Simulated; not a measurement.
# FeO2 (R-3m): notebook

Runs on FeO2. Level: PBEsol. Tasks: single point.

Everything below comes from runs of the program. Logs are shortened: lines on timing, memory, paths and dates and some standing lists are left out, and cuts for length are marked.

## Step 1: The crystal as given

It takes space group R-3m (No. 166, trigonal). Conventional cell: a = 2.992 Å, b = 2.992 Å, c = 14.763 Å, α = 90.00°, β = 90.00°, γ = 120.00°. Fe (site symmetry -3m) has 6 O at 1.98 Å as nearest neighbours. O (site symmetry 3m) has 3 Fe at 1.98 Å as nearest neighbours.

The cell comes from a database or a generator and needn't be the stable form of this composition.

## Step 2: Single point, PBEsol, collinear spin, ferromagnetic start

Input file input.yaml:

```yaml
crystal:
  lattice:
    - [1.4958539147, 0.8636316603, 4.9211385085]
    - [-1.4958539147, 0.8636316603, 4.9211385085]
    - [0.0, -1.7272633207, 4.9211385085]
  atoms:
    - { symbol: Fe, position: [0.5, 0.5, 0.5], spin: 2.2 }
    - { symbol: O, position: [0.232084, 0.232084, 0.232084] }
    - { symbol: O, position: [0.767916, 0.767916, 0.767916] }
hamiltonian:
  xc: pbesol
  pseudopotentials: { kind: paw }
magnetization:
  spin_polarized: true
  initial_magnetization: 2.2
  spin_locking: { lock_magnetization: hard }
kpoints:
  mp_grid: { grid: [9, 9, 9] }
scf:
  occupations: { method: fermi_dirac, width: 0.05 }
  lower_state_search: "off"
output:
  forces: true
  stress: true
  eigenvalues: true
  write_density: true
  write_potential: true
  elf: true
  volumetric_format: npy
```

Potentials or basis: built-in PAW.

Command:

```
> dft run input.yaml --threads 2 --pin off --max-ram 5632MiB --backend cpu --events-out ev --progress --plain --runs-dir out
```

Output:

```text
Warning: output.stress: scf.convergence.dr2_threshold = 1e-7 eV (the SCF's general default) is looser than the 3e-10 eV advised for a printed stress (1e-10 eV for each atom of the cell: 3). What an SCF threshold leaves in a stress goes as its square root, and in the free energy as the threshold itself, and one threshold admits the most on a small cell: of the crystals measured, under no hybrid functional and no lock of the moments, on runs that ended without the residual-converged pass, on stresses that held no estimate of that error, the worst erred by over 100 MPa in a component at 1e-7 eV an atom and by under 5 at 1e-10. Set scf.convergence.dr2_threshold to 3e-10 eV or tighter. The threshold is an SCF's pass mark: one that does not reach it within its budget of iterations ends unconverged, or closes short of it on a stop that the run arms, and scf.convergence.dr2_threshold's page says what that costs each kind of run
Warning: RAYON_NUM_THREADS=2 ignored (pool sized by the plan → 2); use --threads N
basis.fft_grid_basis auto: the FFT boxes are laid along the combinations [[1, -1, 0], [0, 1, 0], [0, -1, 1]] of the cell's own vectors, 2.992, 5.215 and 2.992 Å long. The dense box has 20×36×20 points. Along the cell's own vectors, as sized, it would have 36×36×36, 3.24 times as many. Of the 12 symmetry operations that the crystal satisfies within crystal.symmetry.tolerance (time reversal apart; of a slab, those that keep its plane) the dense box along the cell's own vectors carries 12, and the one as laid loses 8 of those. basis.fft_grid_basis: typed keeps the cell's own vectors: state it where this run's energies or levels are differenced outside the engine with another run's, or held beside a run that keeps those vectors. Those combinations have planes normal to reciprocal vector 3, as the cell's own vectors have. Each planar average written beside output.write_density, output.write_potential has a row for each plane of the box: 20. The volumetric files lie along those combinations, not along the cell's own vectors: a cube or XSF file states them, and fields.json those of NumPy files.
Engine: dft, x86_64-unknown-linux-gnu
Pseudopotentials: kind: paw
Pseudopotential: Fe, paw, valence charge 16, recommended cutoff 420 eV (normal), Fe.paw
Pseudopotential: O, paw, valence charge 6, recommended cutoff 420 eV (normal), O.paw
Functional definition: PBEsol
  exchange = pbesol_x
  correlation = pbesol_c
Crystal: 3 atoms, lattice volume = 38.145 Å³
Basis set: ecut = 420 eV, 707 PW (Γ), FFT grids on a1−a2, a2, −a2+a3, exchange–correlation on 40×72×40 points (8 copies of the dense FFT grid, shifted against one another)
Bands: 20, of which v1, the nominal top of the filled ones, is band 14 counted from 1 (13 counted from 0)
Symmetry: 12 space group operations
Space group: R-3m (ITA 166), of the structure as read, at distance tolerance 3.4e-5 Å
Magnetic group: BNS 166.97 (UNI 1327), of the structure as read, at distance tolerance 3.4e-5 Å
k-points: 85 of 729
Non-local potential: Fe, projectors of the file, l = 0: 3, l = 1: 2, l = 2: 3, l = 3: 1
Non-local potential: O, projectors of the file, l = 0: 2, l = 1: 2, l = 2: 1
PAW form: soft (Blöchl's): semilocal exchange-correlation on the pseudo side does not see the compensation charge
PAW frozen core: Fe, regenerated for the run's functional, and the local potential with it (the file was generated under x = pbe(κ = 0.804, μ = 0.2195149727645171), c = pbe(β = 0.06672455060314922))
PAW frozen core: O, regenerated for the run's functional, and the local potential with it (the file was generated under x = pbe(κ = 0.804, μ = 0.2195149727645171), c = pbe(β = 0.06672455060314922))
PAW one-centre angular grid: Fe, 590 points (default); XC on 64 Gauss nodes
PAW one-centre angular grid: O, 110 points (default); XC on 64 Gauss nodes
Initial density: superposition of atomic densities (chi_scale 0.1, normalization cell, long waves kept (reshape's long-wave potential 0.18 eV rms))
Starting moments: Σ|m| = 2.2 μB on 1 of 3 sites
Initial wavefunctions: pseudopotential atomic-orbital guess
Functional: x = pbesol(κ = 0.804, μ = 0.12345679012345678), c = pbesol(β = 0.046)
SCF iter   1: F=—  HF=-5573.225845 eV  |F-HF|=—  |Δ(HF+E_count)|=         —  Δρ=3.02e-1 (↑1.31e-1 ↓3.02e-1)  dr2=7.45e1  dr2_m=2.64e0  M=2.200 μB ∫|m|=2.200 μB  β_m=0.30  ethr=3.10e-3  ⟨swp⟩=5.6  Hψ=14726  notcnv=0
preconditioner: auto → none  [metal: Δε(μ)=0.003 eV  Ē_g=11.914 eV  σ=0.050 eV  W_gap=0.01  n_scr=16 (ndim 8)  ℏωp=26.9 eV  f_vac=0.181  D(μ)=3.35/eV (n_scr^D=36)  sad-step TF]
SCF iter   2: F=—  HF=-5572.329590 eV  |F-HF|=—  |Δ(HF+E_count)|=   8.96e-1  Δρ=1.74e-1 (↑1.43e-1 ↓1.74e-1)  dr2=2.76e1  dr2_m=3.33e-1  M=2.200 μB ∫|m|=2.215 μB  β_m=0.24  ethr=3.10e-3  ⟨swp⟩=4.0  Hψ=9684  notcnv=0  defer=85
SCF iter   3: F=—  HF=-5568.712610 eV  |F-HF|=—  |Δ(HF+E_count)|=    3.62e0  Δρ=8.88e-2 (↑5.98e-2 ↓8.88e-2)  dr2=5.29e0  dr2_m=2.27e-1  M=2.200 μB ∫|m|=2.220 μB  β_m=0.33  ethr=3.10e-3  ⟨swp⟩=3.1  Hψ=8240  notcnv=0  defer=85
SCF iter   4: F=—  HF=-5568.345645 eV  |F-HF|=—  |Δ(HF+E_count)|=   3.67e-1  Δρ=2.28e-2 (↑2.28e-2 ↓1.12e-2)  dr2=2.38e-1  dr2_m=4.13e-2  M=2.200 μB ∫|m|=2.212 μB  β_m=0.50  ethr=3.10e-3  ⟨swp⟩=3.0  Hψ=8251  notcnv=0  defer=85
SCF iter   5: F=—  HF=-5568.510796 eV  |F-HF|=—  |Δ(HF+E_count)|=   1.65e-1  Δρ=3.53e-2 (↑2.12e-2 ↓3.53e-2)  dr2=1.04e0  dr2_m=2.92e-2  M=2.200 μB ∫|m|=2.246 μB  β_m=0.42  ethr=8.48e-4  ⟨swp⟩=2.5  Hψ=6459  notcnv=0  defer=85  recentre
SCF iter   6: F=—  HF=-5568.386226 eV  |F-HF|=—  |Δ(HF+E_count)|=   1.25e-1  Δρ=1.11e-2 (↑8.36e-3 ↓1.11e-2)  dr2=1.93e-2  dr2_m=2.08e-2  M=2.200 μB ∫|m|=2.226 μB  β_m=0.53  ethr=8.48e-4  ⟨swp⟩=2.1  Hψ=5153  notcnv=0  defer=85
SCF iter   7: F=—  HF=-5568.407962 eV  |F-HF|=—  |Δ(HF+E_count)|=   2.17e-2  Δρ=1.00e-2 (↑3.46e-3 ↓1.00e-2)  dr2=3.42e-2  dr2_m=9.54e-3  M=2.200 μB ∫|m|=2.234 μB  β_m=0.56  ethr=6.89e-5  ⟨swp⟩=2.2  Hψ=5253  notcnv=0  defer=85
SCF iter   8: F=—  HF=-5568.412007 eV  |F-HF|=—  |Δ(HF+E_count)|=   4.05e-3  Δρ=7.02e-3 (↑1.36e-3 ↓7.02e-3)  dr2=2.25e-2  dr2_m=3.44e-3  M=2.200 μB ∫|m|=2.240 μB  β_m=0.78  ethr=6.89e-5  ⟨swp⟩=1.9  Hψ=3617  notcnv=0  defer=85
SCF iter   9: F=—  HF=-5568.411622 eV  |F-HF|=—  |Δ(HF+E_count)|=   3.85e-4  Δρ=4.56e-3 (↑1.01e-3 ↓4.56e-3)  dr2=1.13e-2  dr2_m=1.17e-3  M=2.200 μB ∫|m|=2.243 μB  β_m=0.81  ethr=6.89e-5  ⟨swp⟩=1.0  Hψ=3315  notcnv=0  defer=85
SCF iter  10: F=—  HF=-5568.410807 eV  |F-HF|=—  |Δ(HF+E_count)|=   8.14e-4  Δρ=2.24e-4 (↑2.24e-4 ↓2.11e-4)  dr2=3.66e-6  dr2_m=1.44e-5  M=2.200 μB ∫|m|=2.247 μB  β_m=0.90  ethr=4.03e-5  ⟨swp⟩=2.0  Hψ=3649  notcnv=0  defer=85
SCF iter  11: F=—  HF=-5568.410841 eV  |F-HF|=—  |Δ(HF+E_count)|=   3.38e-5  Δρ=1.84e-4 (↑6.66e-5 ↓1.84e-4)  dr2=2.12e-5  dr2_m=1.48e-6  M=2.200 μB ∫|m|=2.248 μB  β_m=0.93  ethr=1.31e-8  ⟨swp⟩=3.1  Hψ=6830  notcnv=0  defer=85
SCF iter  12: F=—  HF=-5568.410840 eV  |F-HF|=—  |Δ(HF+E_count)|=   5.45e-7  Δρ=7.72e-5 (↑4.96e-5 ↓7.72e-5)  dr2=4.80e-6  dr2_m=1.88e-7  M=2.200 μB ∫|m|=2.248 μB  β_m=0.73  ethr=1.31e-8  ⟨swp⟩=2.0  Hψ=4946  notcnv=0  defer=85
SCF iter  13: F=—  HF=-5568.410840 eV  |F-HF|=—  |Δ(HF+E_count)|=   5.01e-7  Δρ=2.42e-5 (↑1.32e-5 ↓2.42e-5)  dr2=3.12e-7  dr2_m=3.34e-8  M=2.200 μB ∫|m|=2.248 μB  β_m=0.87  ethr=1.31e-8  ⟨swp⟩=1.0  Hψ=3315  notcnv=0  defer=85
SCF iter  14: F=—  HF=-5568.410840 eV  |F-HF|=—  |Δ(HF+E_count)|=   1.37e-8  Δρ=1.64e-5 (↑7.51e-6 ↓1.64e-5)  dr2=1.59e-7  dr2_m=1.27e-8  M=2.200 μB ∫|m|=2.248 μB  β_m=0.81  ethr=3.57e-10  ⟨swp⟩=11.2  Hψ=21744  notcnv=0
SCF iter  15: F=-5568.410840 eV  HF=-5568.410840 eV  |F-HF|=2.50e-8  |Δ(HF+E_count)|=   1.55e-9  Δρ=6.47e-6 (↑4.78e-6 ↓6.47e-6)  dr2=2.59e-8  dr2_m=2.43e-9  M=2.200 μB ∫|m|=2.248 μB  ethr=3.57e-10  ⟨swp⟩=8.6  Hψ=20200  notcnv=0
SCF 1 converged in 15 iterations: F = -5568.410840 eV  dr2 = 2.59e-8
SCF converged after 15 iterations
Stability checked in part: among states of this total moment the steps that led to this state did not find it unstable. No probe was made; neither looks for a lower state of another moment (fixed_total_moment; see scf.lower_state_search)
Magnetization: 2.2000 μB (15.1000 up, 12.9000 down)
Absolute magnetization: 2.2498 μB (∫|ρ↑−ρ↓|, with the PAW one-centre terms)
Spin contamination: 0.0431 ħ² per cell (⟨S²⟩ above its minimum at these occupations)
Per-site moments (μB) at R_I (Å): [(1.9363049300197248, 0.8163098722788308), (0.03262892927752347, 0.8163098722788312), (0.03262892927752323, 0.8163098722788308)]
Free energy (F): -5568.410840 eV
Harris-Foulkes:  -5568.410840 eV  (|F-HF|=2.50e-8)
Internal energy: -5568.367745 eV  (E = F + TS)
E sigma→0 (E₀):  -5568.389293 eV
Entropy (-TS):   -0.043095 eV (-14.365 meV/atom)
Fermi energy:    6.003058 (↑ 6.232498, ↓ 5.773618) eV
--- Per-component energies (eV) ---
  E_band       = -463.996052
  E_kinetic    = 683.088279
  E_local      = -4504.419500  (includes V_loc(G=0)·N_el)
  E_nonlocal   = 314.014115
  E_hartree    = 1866.922486
  E_xc         = -258.098122
  E_vxc        = -332.077204  (∫ρ·V_xc dr)
  E_paw        = -1633.241364  (= ΣΔE_a)
  E_vpaw       = -358.464492  (= ΣTr[D̂ρ^β])
  E_aug_tail   = 0.005595  (compensation charges beyond the density's cutoff)
  E_ewald      = -2036.889013
  E_core_change = 0.249777  (= ΣΔE_core)
  E_smearing   = -0.043095  (= −TS)
  E_closure    = 0.000000  (closes the sum)
  Σ components = -5568.410840   (vs F -5568.410840, Δ=0.00e0)
--- Forces (eV/Å), atoms counted from 1 ---
  atom   1  Fe     0.00000000     0.00000000     0.00000000
  atom   2  O      0.00000000     0.00000000    -1.53981237
  atom   3  O      0.00000000    -0.00000000     1.53981237
  max |Σ_I F_I| component: 2.31e-18 eV/Å
--- Stress (GPa, compression-positive) ---
      -28.449231       0.000000       0.000000
        0.000000     -28.449231      -0.000000
        0.000000      -0.000000     -12.880604
  P = ⅓ Tr σ = -23.2597 GPa (-232.597 kbar)
--- Band table (eV; the first three rows and the last of 170) ---
  k-point 0 ↑: bands = ["-83.3419", "-49.5629", "-49.5629", "-49.2232", "-13.4215", "-11.5096", "-0.0090", "0.0325", "0.0325", "3.0087", "3.0087", "4.0182", "4.0182", "4.2791", "4.7669", "7.2480", "7.2480", "11.4433", "14.8800", "18.2656"]
  k-point 1 ↑: bands = ["-83.3413", "-49.5695", "-49.5644", "-49.2222", "-13.2971", "-11.5349", "0.0032", "0.1346", "0.1521", "2.6095", "2.7525", "3.8108", "4.1787", "4.4232", "4.8240", "6.9167", "7.1749", "11.9810", "15.3776", "18.3193"]
  k-point 2 ↑: bands = ["-83.3398", "-49.5862", "-49.5684", "-49.2197", "-12.9617", "-11.6059", "-0.0347", "0.3984", "0.5636", "1.6888", "2.3724", "3.6576", "4.2457", "4.5009", "4.7533", "6.3214", "7.0685", "13.2830", "16.4870", "18.4667"]
  k-point 84 ↓: bands = ["-80.9556", "-47.2102", "-47.2044", "-46.9452", "-13.1448", "-11.5525", "0.6753", "0.8981", "1.2278", "3.3809", "3.7016", "3.8196", "5.4908", "5.5702", "6.6826", "8.0090", "8.2517", "14.0046", "14.1825", "18.6025"]
```

Run time: 15 s. Hardware: 2 threads of Intel Xeon at 2.50GHz (Skylake/Cascade Lake), shared host; peak memory 0.41 GiB.

What came out:

```
Free energy     : -5568.4108 eV
Pressure        : -23.3 GPa
Largest force   : 1.540 eV/Å
Net moment      : 2.20 μB per cell
Absolute moment : 2.25 μB per cell
Site moments    : Fe +1.94; O +0.03 μB
```

Forces in eV/Å, atoms in the order of the input:
```
Fe   0.000  0.000  0.000
O    0.000  0.000 -1.540
O    0.000  0.000  1.540
```

Stress tensor (GPa, compression positive):
```
-28.45   0.00   0.00
  0.00 -28.45   0.00
  0.00   0.00 -12.88
```

Caveat: the pressure holds a Pulay correction of +0.7 GPa for the finite cutoff; the total moment is fixed, so each spin has its own Fermi level; a cell with one magnetic atom can't hold antiferromagnetic order, which such compounds often take; the PAW data sets come from PBE, with cores solved anew for the run's functional, which leaves a small shift of forces and pressure; forces of over 1 eV/Å show positions far from the minimum, so gaps and moduli don't describe the material at rest; the thresholds are loose for stress.

## Step 3: Single point, PBEsol, collinear spin, ferromagnetic start

input.yaml: that of step 2 with these lines changed.

```diff
@@ -6,3 +6,3 @@
   atoms:
-    - { symbol: Fe, position: [0.5, 0.5, 0.5], spin: 2.2 }
+    - { symbol: Fe, position: [0.5, 0.5, 0.5], spin: 3.0 }
     - { symbol: O, position: [0.232084, 0.232084, 0.232084] }
@@ -14,3 +14,3 @@
   spin_polarized: true
-  initial_magnetization: 2.2
+  initial_magnetization: 3.0
   spin_locking: { lock_magnetization: hard }
```

Potentials or basis: built-in PAW.

Command:

```
> dft run input.yaml --threads 2 --pin off --max-ram 5632MiB --backend cpu --events-out ev --progress --plain --runs-dir out
```

Wall time 14 s (2 threads of Intel Xeon at 2.50GHz (Skylake/Cascade Lake), shared host); peak memory 0.41 GiB.

The run converged. Its results:

- Free energy: -5568.2397 eV
- Pressure: -17.8 GPa
- Largest force: 1.320 eV/Å
- Net moment: 3.00 μB per cell
- Absolute moment: 3.02 μB per cell
- Site moments: Fe +2.53; O +0.10 μB

Forces on the atoms (eV/Å):
```
Fe   0.000  0.000  0.000
O    0.000  0.000 -1.320
O    0.000  0.000  1.320
```

Stress tensor (GPa, compression positive):
```
-21.18   0.00   0.00
  0.00 -21.18   0.00
  0.00   0.00 -11.17
```

Caveat: the pressure holds a Pulay correction of +0.7 GPa for the finite cutoff; the total moment is fixed, so each spin has its own Fermi level; a cell with one magnetic atom can't hold antiferromagnetic order, which such compounds often take; the PAW data sets come from PBE, with cores solved anew for the run's functional, which leaves a small shift of forces and pressure; forces of over 1 eV/Å show positions far from the minimum, so gaps and moduli don't describe the material at rest; the thresholds are loose for stress.
